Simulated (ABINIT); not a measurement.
The system is Ti2C.

```
CELL_PARAMETERS angstrom
1.54070 0.88952 4.81377
-1.54070 0.88952 4.81377
0.00000 -1.77905 4.81377
ATOMIC_POSITIONS crystal
Ti 0.75450 0.75450 0.75450
Ti 0.24550 0.24550 0.24550
C 0.50000 0.50000 0.50000
```

The cell comes from a database or a generator and needn't be the stable form of this composition.

Base run:

- Program: ABINIT 10.8.3 (patched build)
- Functional: LDA
- Potentials or basis: JTH PAW PBE v2.0
- Cutoff: 626 eV
- k mesh: 10 × 10 × 10
- Occupations: fermi-dirac, width 0.05 eV
- Spin: no spin polarisation

Its results: band gap on the k mesh none (metal or under the smearing width); pressure -8.7 GPa; largest force 0.325 eV/Å.

Task: After a change of settings the same cell gave: band gap on the k mesh none (metal or under the smearing width); pressure 3.7 GPa; largest force 0.137 eV/Å. Which change was it?
A. functional from LDA to AM05
B. functional from LDA to WC
C. functional from LDA to revPBE
D. functional from LDA to PW91

Result: C.

revPBE binds less tightly than LDA, so the same cell stands under more pressure.

Caveats: the PAW data sets were made with another functional, which shifts forces and pressure a little.

Time and hardware: 11 timed runs behind this (inputs of 3 atoms) took 4.2 to 16 min of wall time each (median 4.4 min), on one thread of Arm Neoverse V1. Of these: revPBE single point, 4.3 min; LDA single point, 4.3 min; PBE single point, 4.4 min; PW91 single point, 4.5 min. Each time covers all that its run computed. The hosts were shared, so the times are rough.
